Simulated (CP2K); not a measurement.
# Ta2O5 (P2/m) in CP2K: equation of state, part 2 of 2

CP2K 2026.2. The steps go on from the part before.

## Step 5: Single point, PBE, 13.29 Å³/atom (volume scaled by 0.96)

ta2o5_eos.inp reads:

```
&GLOBAL
  PROJECT ta2o5_eos
  RUN_TYPE ENERGY_FORCE
  PRINT_LEVEL LOW
&END GLOBAL
&FORCE_EVAL
  METHOD QS
  STRESS_TENSOR ANALYTICAL
  &DFT
    BASIS_SET_FILE_NAME BASIS_MOLOPT_UZH
    POTENTIAL_FILE_NAME POTENTIAL_UZH
    WFN_RESTART_FILE_NAME previous-RESTART.kp
    &MGRID
      CUTOFF 600
      REL_CUTOFF 60
      NGRIDS 5
    &END MGRID
    &QS
      METHOD GPW
      EPS_DEFAULT 1.0E-10
    &END QS
    &KPOINTS
      SCHEME MONKHORST-PACK 7 7 4
      GAMMA_CENTERED T
      SYMMETRY T
      SYMMETRY_BACKEND SPGLIB
    &END KPOINTS
    &SCF
      SCF_GUESS RESTART
      EPS_SCF 1.0E-6
      MAX_SCF 100
      ADDED_MOS 26
      CHOLESKY OFF
      EPS_EIGVAL 1.0E-7
      &DIAGONALIZATION ON
        ALGORITHM STANDARD
      &END DIAGONALIZATION
      &MIXING ON
        METHOD BROYDEN_MIXING
        ALPHA 0.4
        BETA 1.5
        NBUFFER 8
      &END MIXING
      &SMEAR ON
        METHOD FERMI_DIRAC
        ELECTRONIC_TEMPERATURE [K] 580.226
      &END SMEAR
    &END SCF
    &XC
      &XC_FUNCTIONAL
        &GGA_X_PBE
        &END GGA_X_PBE
        &GGA_C_PBE
        &END GGA_C_PBE
      &END XC_FUNCTIONAL
    &END XC
    &PRINT
      &KPOINTS ON
      &END KPOINTS
      &MULLIKEN ON
      &END MULLIKEN
      &MO ON
        ENERGIES T
        OCCUPATION_NUMBERS T
        &EACH
          QS_SCF 0
        &END EACH
        ADD_LAST NUMERIC
      &END MO
    &END PRINT
  &END DFT
  &SUBSYS
    &CELL
      A 3.7894907305 0.0000000000 0.0000000000
      B 0.0000000000 3.8105104889 0.0000000000
      C -1.7943588317 0.0000000000 6.4407194219
      PERIODIC XYZ
    &END CELL
    &COORD
      SCALED
      Ta  0.3504692700 0.0000000000 0.2086854700
      Ta  0.6495307300 0.0000000000 0.7913145300
      O   0.5000000000 0.0000000000 0.5000000000
      O   0.8102394300 0.0000000000 0.1293787500
      O   0.1897605700 0.0000000000 0.8706212500
      O   0.3378757000 0.5000000000 0.2016707100
      O   0.6621243000 0.5000000000 0.7983292900
    &END COORD
    &KIND Ta
      BASIS_SET TZVP-MOLOPT-PBE-GTH-q13
      POTENTIAL GTH-PBE-q13
    &END KIND
    &KIND O
      BASIS_SET TZVP-MOLOPT-PBE-GTH-q6
      POTENTIAL GTH-PBE-q6
    &END KIND
    &PRINT
      &ATOMIC_COORDINATES ON
      &END ATOMIC_COORDINATES
      &CELL ON
      &END CELL
      &SYMMETRY ON
      &END SYMMETRY
    &END PRINT
  &END SUBSYS
  &PRINT
    &FORCES ON
    &END FORCES
    &STRESS_TENSOR ON
    &END STRESS_TENSOR
  &END PRINT
&END FORCE_EVAL
```

Run with:

```console
$ OMP_NUM_THREADS=1 cp2k.psmp -i ta2o5_eos.inp -o ta2o5_eos.out
```

It converged, with:

- Free energy: -5358.5798 eV
- Pressure: 9.4 GPa
- Largest force: 0.144 eV/Å
- Band gap on the k mesh: 2.36 eV, indirect (least direct gap 3.09 eV)
- Mulliken charges: Ta +1.80; O -0.66, -0.84, -0.63 e

Caveat: Mulliken charges move with the basis; spin-orbit coupling is left out, which moves the levels of the heavy elements; an odd mesh through Γ misses points on the zone boundary, where band edges often lie; the basis of atomic orbitals isn't converged, which shifts pressures, moduli and gaps.

## Step 6: Single point, PBE, 14.39 Å³/atom (volume scaled by 1.04)

ta2o5_eos.inp, as its differences from that of step 5:

```diff
@@ -73,5 +73,5 @@
     &CELL
-      A 3.7894907305 0.0000000000 0.0000000000
-      B 0.0000000000 3.8105104889 0.0000000000
-      C -1.7943588317 0.0000000000 6.4407194219
+      A 3.8919586532 0.0000000000 0.0000000000
+      B 0.0000000000 3.9135467864 0.0000000000
+      C -1.8428783387 0.0000000000 6.6148766336
       PERIODIC XYZ
```

Potentials or basis: POTENTIAL_UZH Ta GTH-PBE-q13, O GTH-PBE-q6; TZVP-MOLOPT-PBE-GTH basis.

Run with:

```console
$ OMP_NUM_THREADS=1 cp2k.psmp -i ta2o5_eos.inp -o ta2o5_eos.out
```

It converged, with:

| Property | Result |
| --- | --- |
| Free energy | -5358.5713 eV |
| Pressure | -8.4 GPa |
| Largest force | 0.164 eV/Å |
| Band gap on the k mesh | 2.16 eV, indirect (least direct gap 2.80 eV) |
| Mulliken charges | Ta +1.83; O -0.67, -0.86, -0.64 e |

Caveat: Mulliken charges move with the basis; spin-orbit coupling is left out, which moves the levels of the heavy elements; an odd mesh through Γ misses points on the zone boundary, where band edges often lie; the basis of atomic orbitals isn't converged, which shifts pressures, moduli and gaps.

## Step 7: Single point, PBE, 13.01 Å³/atom (volume scaled by 0.94)

ta2o5_eos.inp, as its differences from that of step 6:

```diff
@@ -73,5 +73,5 @@
     &CELL
-      A 3.8919586532 0.0000000000 0.0000000000
-      B 0.0000000000 3.9135467864 0.0000000000
-      C -1.8428783387 0.0000000000 6.6148766336
+      A 3.7629899283 0.0000000000 0.0000000000
+      B 0.0000000000 3.7838626906 0.0000000000
+      C -1.7818104573 0.0000000000 6.3956779523
       PERIODIC XYZ
```

Run with:

```console
$ OMP_NUM_THREADS=1 cp2k.psmp -i ta2o5_eos.inp -o ta2o5_eos.out
```

The run converged. Its results:

```
Free energy            : -5358.4318 eV
Pressure               : 15.2 GPa
Largest force          : 0.169 eV/Å
Band gap on the k mesh : 2.42 eV, indirect (least direct gap 3.16 eV)
Mulliken charges       : Ta +1.79; O -0.66, -0.83, -0.62 e
```

Caveat: Mulliken charges move with the basis; spin-orbit coupling is left out, which moves the levels of the heavy elements; an odd mesh through Γ misses points on the zone boundary, where band edges often lie; the basis of atomic orbitals isn't converged, which shifts pressures, moduli and gaps.

## Step 8: Single point, PBE, 14.67 Å³/atom (volume scaled by 1.06)

ta2o5_eos.inp, as its differences from that of step 7:

```diff
@@ -73,5 +73,5 @@
     &CELL
-      A 3.7629899283 0.0000000000 0.0000000000
-      B 0.0000000000 3.7838626906 0.0000000000
-      C -1.7818104573 0.0000000000 6.3956779523
+      A 3.9167488671 0.0000000000 0.0000000000
+      B 0.0000000000 3.9384745081 0.0000000000
+      C -1.8546167338 0.0000000000 6.6570107418
       PERIODIC XYZ
```

Run with:

```console
$ OMP_NUM_THREADS=1 cp2k.psmp -i ta2o5_eos.inp -o ta2o5_eos.out
```

Results (log left out):

| Item | Value |
| --- | --- |
| Free energy | -5358.4485 eV |
| Pressure | -11.8 GPa |
| Largest force | 0.206 eV/Å |
| Band gap on the k mesh | 2.11 eV, indirect (least direct gap 2.73 eV) |
| Mulliken charges | Ta +1.84; O -0.67, -0.86, -0.64 e |

Caveat: Mulliken charges move with the basis; spin-orbit coupling is left out, which moves the levels of the heavy elements; an odd mesh through Γ misses points on the zone boundary, where band edges often lie; the basis of atomic orbitals isn't converged, which shifts pressures, moduli and gaps.

## Step 9: Equation of state, PBE

Potentials or basis: POTENTIAL_UZH Ta GTH-PBE-q13, O GTH-PBE-q6; TZVP-MOLOPT-PBE-GTH basis.

This step only gathers the single runs of the series.

What came out:

```yaml
Equilibrium_volume: 13.81 Å³/atom
Bulk_modulus_at_fixed_shape_and_positions: 224 GPa
Pressure_derivative_of_the_bulk_modulus: 4.5
```

Energy against volume, from the lowest point:
```tsv
volume (Å³/atom)	energy (meV/atom)
13.009	35.99
13.286	14.85
13.563	3.17
13.840	0.00
14.117	4.69
14.393	16.06
14.670	33.61
```

Caveat: the cell was scaled at fixed shape and fractional positions, which overstates the stiffness of a crystal with free parameters, most of all of layers and chains; the basis of atomic orbitals isn't converged, which shifts pressures, moduli and gaps. Spin-orbit coupling is left out, which matters for the levels of Ta.
